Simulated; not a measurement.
# Ti on a Si site in SiC, part 2 of 4

A defect calculation: Ti on a Si site in SiC, supercell of 32 sites, in the charges 0, -1.

DFT r2SCAN, scalar-relativistic, plane waves, PAW. The steps go on from the part before.

**6. Dielectric tensors of the host**

The input, input.yaml:

```yaml
crystal:
  lattice:
    - [3.0775593356, -2.9e-09, 0.0]
    - [-1.5387796653, 2.6652445677, 0.0]
    - [0.0, 0.0, 10.076769151]
  atoms:
    - { symbol: Si, position: [0.6666666667, 0.3333333333, 0.9378376196] }
    - { symbol: Si, position: [0.3333333333, 0.6666666667, 0.4378376196] }
    - { symbol: Si, position: [0.0, 0.0, 0.6878931818] }
    - { symbol: Si, position: [0.0, 0.0, 0.1878931818] }
    - { symbol: C, position: [0.6666666667, 0.3333333333, 0.7498040038] }
    - { symbol: C, position: [0.3333333333, 0.6666666667, 0.2498040038] }
    - { symbol: C, position: [0.0, 0.0, 0.5004641948] }
    - { symbol: C, position: [0.0, 0.0, 0.0004641948] }
basis:
  ecutwfc: 500
kpoints:
  mp_grid: { grid: [12, 12, 4] }
hamiltonian:
  xc: r2scan
scf:
  occupations: { method: fixed }
output: {}
phonons:
  method: dfpt
  dielectric: true
  rigid_motions: translations
```

Command:

```
$ dft run input.yaml --threads 8 --pin off --max-ram 20480MiB --backend cpu --events-out ev --progress --plain --runs-dir out
```

What it wrote (excerpt; [...] marks lines left out):

```text
Warning: RAYON_NUM_THREADS=8 ignored (pool sized by the plan → 8); use --threads N
[...]
Pseudopotentials: kind: paw
Pseudopotential: Si, paw, valence charge 4, recommended cutoff 500 eV (meta_gga), Si.paw
Pseudopotential: C, paw, valence charge 4, recommended cutoff 500 eV (meta_gga), C.paw
Functional definition: r2SCAN
[...]
Crystal: 8 atoms, lattice volume = 82.654 Å³
[...]
        199.85      2             0.0000
        207.30      2             0.0000
        271.31      2             0.0028
        404.32      1             0.0000
        412.32      1             0.0000
        613.38      1             0.0293
        769.36      2             0.0971
        779.41      2             0.0000
        787.79      2             0.0000
        800.76      2           159.8969
        844.95      1             0.0663
        920.32      1             0.0000
        929.00      1             0.0000
        970.89      1            85.4758
```

It took 5.8 min on 8 threads of Intel Xeon at 2.50GHz (Skylake/Cascade Lake), shared host; peak memory 3.1 GiB.

The static tensor (mean 9.96) goes into the defect inputs, where it screens the image charges.

**7. Reference: the perfect crystal in the supercell**

The input, input.yaml:

```yaml
crystal:
  lattice:
    - [6.1551186712, -5.8e-09, 0.0]
    - [-3.0775593306, 5.3304891355, 0.0]
    - [0.0, 0.0, 10.076769151]
  atoms:
    - { symbol: Si, position: [0.3333333333, 0.1666666667, 0.9378376196] }
    - { symbol: Si, position: [0.3333333333, 0.6666666667, 0.9378376196] }
    - { symbol: Si, position: [0.8333333333, 0.1666666667, 0.9378376196] }
    - { symbol: Si, position: [0.8333333333, 0.6666666667, 0.9378376196] }
    - { symbol: Si, position: [0.1666666667, 0.3333333333, 0.4378376196] }
    - { symbol: Si, position: [0.1666666667, 0.8333333333, 0.4378376196] }
    - { symbol: Si, position: [0.6666666667, 0.3333333333, 0.4378376196] }
    - { symbol: Si, position: [0.6666666667, 0.8333333333, 0.4378376196] }
    - { symbol: Si, position: [0.0, 0.5, 0.6878931818] }
    - { symbol: Si, position: [0.0, 0.0, 0.6878931818] }
    - { symbol: Si, position: [0.5, 0.5, 0.6878931818] }
    - { symbol: Si, position: [0.5, 0.0, 0.6878931818] }
    - { symbol: Si, position: [0.0, 0.0, 0.1878931818] }
    - { symbol: Si, position: [0.0, 0.5, 0.1878931818] }
    - { symbol: Si, position: [0.5, 0.0, 0.1878931818] }
    - { symbol: Si, position: [0.5, 0.5, 0.1878931818] }
    - { symbol: C, position: [0.3333333333, 0.1666666667, 0.7498040038] }
    - { symbol: C, position: [0.3333333333, 0.6666666667, 0.7498040038] }
    - { symbol: C, position: [0.8333333333, 0.1666666667, 0.7498040038] }
    - { symbol: C, position: [0.8333333333, 0.6666666667, 0.7498040038] }
    - { symbol: C, position: [0.1666666667, 0.3333333333, 0.2498040038] }
    - { symbol: C, position: [0.1666666667, 0.8333333333, 0.2498040038] }
    - { symbol: C, position: [0.6666666667, 0.3333333333, 0.2498040038] }
    - { symbol: C, position: [0.6666666667, 0.8333333333, 0.2498040038] }
    - { symbol: C, position: [0.0, 0.0, 0.5004641948] }
    - { symbol: C, position: [0.0, 0.5, 0.5004641948] }
    - { symbol: C, position: [0.5, 0.0, 0.5004641948] }
    - { symbol: C, position: [0.5, 0.5, 0.5004641948] }
    - { symbol: C, position: [0.5, 0.0, 0.0004641948] }
    - { symbol: C, position: [0.5, 0.5, 0.0004641948] }
    - { symbol: C, position: [0.0, 0.0, 0.0004641948] }
    - { symbol: C, position: [0.0, 0.5, 0.0004641948] }
basis:
  ecutwfc: 500
  xc_grid: 3
kpoints:
  mp_grid: { grid: [2, 2, 2], shift: [0.0, 0.0, 0.0] }
hamiltonian:
  xc: r2scan
scf:
  occupations: { method: gaussian, width: 0.01 }
output:
  forces: true
  stress: true
  eigenvalues: true
  write_density: true
  write_potential: true
  elf: true
  volumetric_format: npy
```

Command:

```
$ dft run input.yaml --threads 8 --pin off --max-ram 20480MiB --backend cpu --events-out ev --progress --plain --runs-dir out
```

What it wrote (excerpt; [...] marks lines left out):

```text
Warning: RAYON_NUM_THREADS=8 ignored (pool sized by the plan → 8); use --threads N
[...]
Pseudopotentials: kind: paw
Pseudopotential: Si, paw, valence charge 4, recommended cutoff 500 eV (meta_gga), Si.paw
Pseudopotential: C, paw, valence charge 4, recommended cutoff 500 eV (meta_gga), C.paw
Functional definition: r2SCAN
[...]
Crystal: 32 atoms, lattice volume = 330.617 Å³
[...]
  atom   4  Si     0.00000000    -0.00000000     0.03671974
  atom   5  Si    -0.00000000     0.00000000     0.03671974
  atom   6  Si    -0.00000000     0.00000000     0.03671974
  atom   7  Si    -0.00000000     0.00000000     0.03671974
  atom   8  Si    -0.00000000     0.00000000     0.03671974
[...]
--- Stress (GPa, compression-positive) ---
        0.567873       0.000000       0.000000
        0.000000       0.567873       0.000000
        0.000000       0.000000      -0.730270
  P = ⅓ Tr σ = 0.1352 GPa (1.352 kbar)
--- Band table (eV) ---
[...]
```

Wall time 8 s (8 threads of Intel Xeon at 2.50GHz (Skylake/Cascade Lake), shared host); peak memory 1.4 GiB.

Density in a lattice plane of the grid's cell (edges 6.16 and 10.08 Å, at 0.000 of the third edge), which holds Si and C.

Ten even steps from '0' (0.06 e/Å³) to '9' (1.75 e/Å³):
```
75311357531135
11100111110011
00000000000000
00111100011110
01222211122221
01222210122221
11100111110011
43100134310013
95200158510025
98311389831138
75311357531135
11100111110011
00000000000000
00111100011110
01222211122221
01222210122221
11100111110011
43100134310013
95200258520025
99311389831139
```
Columns run along the first of these edges and rows up along the second, over one cell in 14 and 20 even steps from the bottom left corner. Atoms in the plane (fractional): Si at (0.00, 0.69), Si at (0.50, 0.69), Si at (0.00, 0.19), Si at (0.50, 0.19), C at (0.00, 0.50), C at (0.50, 0.50), C at (0.50, 0.00), C at (0.00, 0.00).

ELF in the same plane.

Ten even steps from ' ' (0.00) to '@' (0.93):
```
++%%%%++++@@%%**%%@@++++%%%%
++++==::::++++++++++::::==++
    ::====::      ::====::  
..::==++++==::..::==++++==::
..==%%####%%++..++%%####%%++
==--%%####%%------%%####%%--
--::==----==::--::==----==::
@@%%==    ==%%@@%%==    ==%%
%%%%**::::**%%%%%%**::::**%%
  **%%++++%%**  **%%++++%%**
**%%@@++++@@%%**%%@@++++@@%%
++++==----==++++++==----==++
    ..====..      ..====..  
..::==++++==::..::==++++==::
..++%%####%%++..++%%####%%++
==--%%####%%------%%####%%--
--::==----==::--::==----==::
@@%%==    ==%%@@%%==    ==%%
##%%**::::**%%##%%**::::**%%
  ++%%++++%%**  **%%++++%%++
```
Columns run along the first of these edges and rows up along the second, over one cell in 14 and 20 even steps from the bottom left corner. Atoms in the plane (fractional): Si at (0.00, 0.69), Si at (0.50, 0.69), Si at (0.00, 0.19), Si at (0.50, 0.19), C at (0.00, 0.50), C at (0.50, 0.50), C at (0.50, 0.00), C at (0.00, 0.00).

Both are smooth fields of the valence electrons: close to the nuclei they are not physical.

Maxima of ELF outside the ion cores: 0.94 on the Si–C line, 0.9 Å from Si.

The supercell's rows, in vectors of the relaxed cell: 2 0 0; 0 2 0; 0 0 1.

**8. Setting up the defect**

The atom at (0.333, 0.167, 0.938) of the supercell is replaced. A small random displacement (spread 0.06 Å) lets the symmetry of the site break. Its neighbours are 3 C at 1.89 Å, 1 C at 1.90 Å.

**9. Charge state 0**

input.yaml: that of step 7 with these lines changed.

```diff
@@ -6,3 +6,3 @@
   atoms:
-    - { symbol: Si, position: [0.3333333333, 0.1666666667, 0.9378376196] }
+    - { symbol: Ti, position: [0.3374505145, 0.1639277857, 0.9432782962], spin: 2.0 }
     - { symbol: Si, position: [0.3333333333, 0.6666666667, 0.9378376196] }
@@ -22,3 +22,3 @@
     - { symbol: Si, position: [0.5, 0.5, 0.1878931818] }
-    - { symbol: C, position: [0.3333333333, 0.1666666667, 0.7498040038] }
+    - { symbol: C, position: [0.3187025822, 0.1577858041, 0.7422920369] }
     - { symbol: C, position: [0.3333333333, 0.6666666667, 0.7498040038] }
@@ -34,6 +34,20 @@
     - { symbol: C, position: [0.5, 0.5, 0.5004641948] }
-    - { symbol: C, position: [0.5, 0.0, 0.0004641948] }
-    - { symbol: C, position: [0.5, 0.5, 0.0004641948] }
-    - { symbol: C, position: [0.0, 0.0, 0.0004641948] }
+    - { symbol: C, position: [0.5180085092, 0.0096937976, 0.0092687177] }
+    - { symbol: C, position: [0.5119744938, 0.5151404684, 0.0036338887] }
+    - { symbol: C, position: [-0.0027021748, 0.0084843964, 0.0001992106] }
     - { symbol: C, position: [0.0, 0.5, 0.0004641948] }
+  host:
+    lattice:
+      - [3.0775593356, -2.9e-09, 0.0]
+      - [-1.5387796653, 2.6652445677, 0.0]
+      - [0.0, 0.0, 10.076769151]
+    atoms:
+      - { symbol: Si, position: [0.6666666667, 0.3333333333, 0.9378376196] }
+      - { symbol: Si, position: [0.3333333333, 0.6666666667, 0.4378376196] }
+      - { symbol: Si, position: [0.0, 0.0, 0.6878931818] }
+      - { symbol: Si, position: [0.0, 0.0, 0.1878931818] }
+      - { symbol: C, position: [0.6666666667, 0.3333333333, 0.7498040038] }
+      - { symbol: C, position: [0.3333333333, 0.6666666667, 0.2498040038] }
+      - { symbol: C, position: [0.0, 0.0, 0.5004641948] }
+      - { symbol: C, position: [0.0, 0.0, 0.0004641948] }
 basis:
@@ -49,4 +63,8 @@
   forces: true
-  stress: true
+  stress: false
   eigenvalues: true
+  populations: true
+  charged_corrections:
+    defect_position: [0.33333333, 0.16666667, 0.93783762]
+    epsilon: [[9.7537, 0.0, 0.0], [0.0, 9.7537, 0.0], [0.0, 0.0, 10.3718]]
   write_density: true
@@ -55 +73,7 @@
   volumetric_format: npy
+magnetization:
+  spin_polarized: true
+relax:
+  adjacent_minimum: "off"
+  f_tol: 0.025
+  max_steps: 45
```

Command:

```
$ dft run input.yaml --threads 8 --pin off --max-ram 20480MiB --backend cpu --events-out ev --progress --plain --runs-dir out
```

What it wrote (excerpt; [...] marks lines left out):

```text
Warning: RAYON_NUM_THREADS=8 ignored (pool sized by the plan → 8); use --threads N
[...]
Pseudopotentials: kind: paw
Pseudopotential: Ti, paw, valence charge 12, recommended cutoff 500 eV (meta_gga), Ti.paw
Pseudopotential: Si, paw, valence charge 4, recommended cutoff 500 eV (meta_gga), Si.paw
Pseudopotential: C, paw, valence charge 4, recommended cutoff 500 eV (meta_gga), C.paw
Functional definition: r2SCAN
[...]
Crystal: 32 atoms, lattice volume = 330.617 Å³
[...]
WARN: the starting moments were not kept: the SCF closed with an absolute magnetisation of 4.4e-4 μB, where they sum to 2 μB in size (1 site). That is at most 0.1 of that sum. Measured as dr2_m measures the in/out step, that magnetisation stands 1.0e-8 eV from none, at or under the [...]
relax step   1: F+E_penalty+E_count = -16124.22574067 eV  Δ(F+E_penalty+E_count) = +0.000e0 eV  max|allowed force component| = 2.350e0 eV/Å  Δτ_max = 0.0000 Å  (14 SCF iters, dr2 threshold 1.56e-5 eV, accepted)
[...]
Starting moments: Σ|m| = 2 μB on 1 of 32 sites; this step starts from the density that it was given
[...]
SCF iter   1: F=—  HF=-16124.477413 eV  |F-HF|=—  |Δ(HF+E_count)|=         —  Δρ=4.74e-3 (↑4.74e-3 ↓4.73e-3)  dr2=1.80e-1  dr2_τ=8.86e-2  dr2_m=3.13e-2  M=0.000 μB ∫|m|=0.035 μB  β_m=0.30  ethr=1.24e-4  ⟨swp⟩=3.1  Hψ=5039  notcnv=0  defer=439
[...]
spin=Collinear: Resta preconditioning applied to the charge; magnetization (m = ρ↑ − ρ↓) channel mixes plain (no charge-response kernel on spin).
```

**10. More of the same log: Ti on a Si site (b), charge +0, atoms relaxed at the host's cell**

Output, continued (excerpt; [...] marks lines left out):

```text
SCF iter   2: F=—  HF=-16124.572661 eV  |F-HF|=—  |Δ(HF+E_count)|=   9.52e-2  Δρ=3.42e-3 (↑3.35e-3 ↓3.42e-3)  dr2=8.01e-2  dr2_τ=6.87e-4  dr2_m=1.68e-2  M=0.000 μB ∫|m|=0.024 μB  β_m=0.30  ethr=1.24e-4  ⟨swp⟩=2.9  Hψ=2828  notcnv=0  defer=439  κ⁻¹=1.0e0(r=1)
[...]
Magnetization: 0.0000 μB (68.0000 up, 68.0000 down)
Absolute magnetization: 0.0000 μB (∫|ρ↑−ρ↓|, with the PAW one-centre terms)
Spin contamination: 0.0000 ħ² per cell (⟨S²⟩ above its minimum at these occupations)
[...]
Free energy (F): -16124.692246 eV
[...]
E sigma→0 (E₀):  -16124.692246 eV
Fermi energy:    10.781536 eV
[...]
```

**11. More of the same log: Ti on a Si site (b), charge +0, atoms relaxed at the host's cell**

The log, continued:

```text
  E_local      = -2950.947075  (includes V_loc(G=0)·N_el)
  E_nonlocal   = 788.950367
  E_hartree    = 1089.384685
  E_xc         = -1666.015524
  E_vxc        = -1985.195155  (∫ρ·V_xc dr)
  E_paw        = -10463.012949  (= ΣΔE_a)
  E_vpaw       = -325.280010  (= ΣTr[D̂ρ^β])
  E_aug_tail   = 0.000228  (compensation charges beyond the density's cutoff)
  E_vtau       = 96.358255  (kinetic-family band-sum trace: ∫τ·v_τ [+ j·A + Jᵃ·Aᵃ] dr)
  E_ewald      = -5343.077350
  E_core_change = -1.796332  (= ΣΔE_core)
  E_smearing   = -0.000000  (= −TS)
  E_closure    = 0.000000  (closes the sum)
  Σ components = -16124.692246   (vs F -16124.692246, Δ=0.00e0)
--- Forces (eV/Å), atoms counted from 1 ---
  atom   1  Ti     0.00058552     0.00103544     0.00420383
  atom   2  Si     0.00199967     0.00109258     0.00013491
  atom   3  Si    -0.00012762    -0.00311118     0.00169087
  atom   4  Si    -0.00186154     0.00083198     0.00404100
  atom   5  Si     0.00083122     0.00093581    -0.00194800
  atom   6  Si     0.00202095     0.00032155    -0.00064841
  atom   7  Si     0.00017036    -0.00068933    -0.00158054
  atom   8  Si    -0.00214555    -0.00111047    -0.00181422
  atom   9  Si    -0.00078361     0.00093449    -0.00620733
  atom  10  Si     0.00203940    -0.00021004    -0.00177187
  atom  11  Si     0.00096380    -0.00203078    -0.00179605
  atom  12  Si    -0.00199299     0.00091542    -0.00002317
  atom  13  Si    -0.00157714    -0.00059093     0.00182293
  atom  14  Si     0.00089566    -0.00051058     0.00082238
  atom  15  Si     0.00044759    -0.00075092     0.00482994
  atom  16  Si    -0.00076799     0.00085963     0.00424633
  atom  17  C     -0.00011212     0.00197298    -0.00114187
  atom  18  C     -0.00083040    -0.00097843     0.00020920
  atom  19  C      0.00125169     0.00096278    -0.00176737
  atom  20  C      0.00169072     0.00001917    -0.00044383
  atom  21  C      0.00086273    -0.00022860     0.00291706
  atom  22  C     -0.00008401     0.00152436     0.00211162
  atom  23  C     -0.00176443    -0.00063597     0.00045768
  atom  24  C      0.00001995     0.00107006    -0.00201557
  atom  25  C     -0.00014188     0.00010781     0.00049849
  atom  26  C      0.00118486     0.00053914     0.00233536
  atom  27  C      0.00061679    -0.00152066     0.00269212
  atom  28  C     -0.00111176    -0.00015102     0.00168736
  atom  29  C     -0.00011017    -0.00027186    -0.00418616
  atom  30  C      0.00005182     0.00083314    -0.00248382
  atom  31  C     -0.00168005    -0.00124794    -0.00321066
  atom  32  C     -0.00066208     0.00007814    -0.00353180
  max |Σ_I F_I| component: 1.30e-4 eV/Å
--- Band table (eV; the first three rows and the last of 16) ---
[... 4 lines left out ...]
--- Relaxed structure (4 steps of the walk, 4 accepted, 0 SCFs on fresh bases) ---
  F+E_penalty+E_count = -16124.69224575 eV   max|allowed force component| = 6.211e-3 eV/Å
  atoms:
    - { symbol: Ti, position: [0.3338656521293626, 0.16732602612012745, 0.9356803434592422] }
    - { symbol: Si, position: [0.3341370380716986, 0.667482548409076, 0.9384661545441272] }
    - { symbol: Si, position: [0.8337418506473373, 0.16709165182884855, 0.9384649660255345] }
    - { symbol: Si, position: [0.83373265686894, 0.6674866345290694, 0.9384435886504654] }
    - { symbol: Si, position: [0.16697398606565253, 0.3342202450169641, 0.4383693272157647] }
    - { symbol: Si, position: [0.16696283793516237, 0.8335995499409968, 0.4383673696565125] }
    - { symbol: Si, position: [0.6675945437417251, 0.33423034193527695, 0.4383707426881885] }
    - { symbol: Si, position: [0.6672037391829517, 0.8340249130544127, 0.4380267934732762] }
    - { symbol: Si, position: [0.0005099209704967078, 0.5006703355973818, 0.6886428620378775] }
    - { symbol: Si, position: [-0.0010069879186819248, -7.346078471587563e-5, 0.6861365867598237] }
    - { symbol: Si, position: [0.5012483726023618, 0.5021742160992058, 0.686132526575743] }
    - { symbol: Si, position: [0.5012652538000316, -8.275444821269857e-5, 0.68611617888239] }
    - { symbol: Si, position: [-0.000970411877632941, -7.879558677363486e-5, 0.19038549292744425] }
    - { symbol: Si, position: [0.0005299872082915325, 0.5006838626153138, 0.18833745778161257] }
    - { symbol: Si, position: [0.5013012905387558, -7.905696384158387e-5, 0.19038187268222254] }
    - { symbol: Si, position: [0.5012964031902183, 0.5021818778606114, 0.19037201188523262] }
    - { symbol: C, position: [0.33383038937729564, 0.1673167191421352, 0.7376632362075211] }
    - { symbol: C, position: [0.33434771010047326, 0.6675976711272708, 0.7498865919591504] }
    - { symbol: C, position: [0.8335805517826823, 0.16684153098060453, 0.749896650878317] }
    - { symbol: C, position: [0.8335797043863415, 0.6675866820970173, 0.7498821456247201] }
    - { symbol: C, position: [0.16693439690415218, 0.3342770661684692, 0.2504384858523048] }
    - { symbol: C, position: [0.16693661788394595, 0.8334782507610923, 0.2504450786582985] }
    - { symbol: C, position: [0.6677387008308585, 0.3342769646173111, 0.2504508560412555] }
    - { symbol: C, position: [0.6672020990400023, 0.8339959081026184, 0.25287551882419307] }
    - { symbol: C, position: [-0.0008931995003018117, -1.870585938919761e-5, 0.4994607847298541] }
    - { symbol: C, position: [0.0005041949069777563, 0.5006762616719279, 0.5013380517669629] }
    - { symbol: C, position: [0.5012235906901614, -1.3568888857821894e-5, 0.4994404167599657] }
    - { symbol: C, position: [0.5012271948880529, 0.5020999560870341, 0.49945422903596687] }
    - { symbol: C, position: [0.5079054022048252, -0.006678384640975227, 0.005096928894627513] }
    - { symbol: C, position: [0.5078902157685031, 0.5153827305684019, 0.005076151080828529] }
    - { symbol: C, position: [-0.014164800013352042, -0.006668669857368268, 0.0050857964184428065] }
    - { symbol: C, position: [0.0005383558927115062, 0.5006903714989689, 0.00044474432213574626] }
--- Löwdin populations: 32 sites ---
  site symbol       q [e]    m [muB]
     0     Ti     10.8835    -0.0000
     1     Si      2.9010    -0.0000
     2     Si      2.9009    -0.0000
     3     Si      2.9010     0.0000
     4     Si      2.8850     0.0000
     5     Si      2.8849    -0.0000
     6     Si      2.8849    -0.0000
     7     Si      2.8792    -0.0000
     8     Si      2.8745     0.0000
     9     Si      2.8783     0.0000
    10     Si      2.8783     0.0000
    11     Si      2.8783     0.0000
    12     Si      2.8677    -0.0000
    13     Si      2.8698    -0.0000
    14     Si      2.8677    -0.0000
    15     Si      2.8677     0.0000
    16      C      5.0487    -0.0000
    17      C      5.0451    -0.0000
    18      C      5.0451     0.0000
    19      C      5.0451    -0.0000
    20      C      5.0441     0.0000
    21      C      5.0441     0.0000
    22      C      5.0442     0.0000
    23      C      5.0444     0.0000
    24      C      5.0342     0.0000
    25      C      5.0309    -0.0000
    26      C      5.0342    -0.0000
    27      C      5.0342    -0.0000
    28      C      5.0159     0.0000
    29      C      5.0158    -0.0000
    30      C      5.0158     0.0000
    31      C      5.0328     0.0000
  spilling = 0.009724 (of n_electrons = 136.000000)
```

Wall time 2.3 min (8 threads of Intel Xeon at 2.50GHz (Skylake/Cascade Lake), shared host); peak memory 2.7 GiB.

Relaxation path:

```tsv
step	energy from step 1 (eV/cell)	largest force component (eV/Å)
1	0.0000	2.3497
2	-0.3655	1.0664
3	-0.4657	0.0539
4	-0.4665	0.0062
```

Step 1 is the start.

The largest move, 0.10 Å, is shared by several atoms, C29 among them.

For the maps the cell is shifted so that the defect's site lies at its middle.

Density in a lattice plane of the grid's cell (edges 6.16 and 10.08 Å, at 0.489 of the third edge), which holds Ti and Si and C.

Values in e/Å³, 12 rows by 8 columns:
```
0.04 0.12 0.25 0.11 0.04 0.12 0.25 0.11
0.07 0.28 0.72 0.25 0.07 0.28 0.72 0.25
0.08 0.27 0.59 0.23 0.08 0.26 0.59 0.24
0.07 0.14 0.23 0.12 0.06 0.14 0.23 0.13
0.26 0.42 0.46 0.35 1.26 0.34 0.46 0.40
0.06 0.40 0.30 1.81 9.84 1.24 0.31 0.39
0.83 0.29 0.09 0.27 1.02 0.23 0.09 0.33
1.76 0.73 0.22 0.80 1.89 0.69 0.22 0.85
0.86 0.51 0.27 0.65 1.18 0.60 0.27 0.54
0.08 0.14 0.24 0.14 0.10 0.15 0.24 0.13
0.07 0.28 0.72 0.24 0.07 0.28 0.73 0.24
0.08 0.27 0.61 0.23 0.08 0.27 0.61 0.24
```
Columns run along the first of these edges and rows up along the second, over one cell in 8 and 12 even steps from the bottom left corner. Atoms in the plane (fractional): Ti at (0.50, 0.50), Si at (1.00, 0.51), C at (0.50, 0.31), C at (0.99, 0.32).

ELF in the same plane.

Ten even steps from '0' (0.02) to '9' (0.91):
```
00233200023320
00244200024420
01588400158840
02799610279961
01688510168851
00233200023310
01244300034421
24667312047663
04887267527883
42773350624761
75320056400235
99411356530159
37733787873376
17955850684596
78834887884488
33222345432223
00255100025520
01588400158840
02799710279961
02698610269861
```
Columns run along the first of these edges and rows up along the second, over one cell in 14 and 20 even steps from the bottom left corner. Atoms in the plane (fractional): Ti at (0.50, 0.50), Si at (1.00, 0.51), C at (0.50, 0.31), C at (0.99, 0.32).

Both are smooth fields of the valence electrons: close to the nuclei they are not physical.

Maxima of ELF outside the ion cores: 0.94 on the C–Si line, 0.9 Å from C; 0.85 on the C–Ti line, 0.7 Å from C.

(Part 2 of 4 ends here.)
